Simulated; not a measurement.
**Bands of In**

```
CELL_PARAMETERS angstrom
-1.62974 1.62974 2.49290
1.62974 -1.62974 2.49290
1.62974 1.62974 -2.49290
ATOMIC_POSITIONS crystal
In 0.00000 0.00000 0.00000
```

The cell is the one relaxed in the Materials Project (mp-1055994), not relaxed further here; entries there can be hypothetical.

Spin–orbit coupling is left out, though it moves levels of the heavy atoms by tenths of an eV or more.

Theory: DFT, r2SCAN, all-electron LAPW, scalar-relativistic.

The runs use a Γ-centred 14×14×14 k mesh, Fermi–Dirac smearing of 0.03 eV, basis error target 1 meV/atom, no spin polarisation.

Points in fractions of the reciprocal vectors of this cell: Γ (0, 0, 0), X (0, 0, 0.5), P (0.25, 0.25, 0.25), N (0, 0.5, 0), M (0.5, 0.5, -0.5), S (0.357, 0.643, -0.357), S0 (-0.357, 0.357, 0.357). The path joins them by straight lines in the order Γ–X–P–N–Γ–M–S–S0–Γ; legs that retrace an earlier one aren't tabulated. Energies are in eV from the Fermi level.

Task: List the levels at S0 between -8 and 6 eV.

Result: -2.62, -1.37, -0.62.

Task: List the levels at Γ between -8 and 6 eV.

Result: none.

Task: List the levels at X between -8 and 6 eV.

Result: -2.18, -1.61, 3.55, 4.12.

Task: What is the band gap?

Result: none: with an odd electron count and no spin polarisation the bands can't all be full, a metal in this set-up (spin order or a larger cell could open a gap).

The run behind this took 23 s (wall time) on one thread of Arm Neoverse V1, with a peak memory of 0.41 GiB. The command was `dft run input.yaml --threads 1 --pin off --max-ram 2048MiB --backend cpu --events-out ev --progress --plain --runs-dir out`. The host was shared, so the time is rough. The program was a development build.
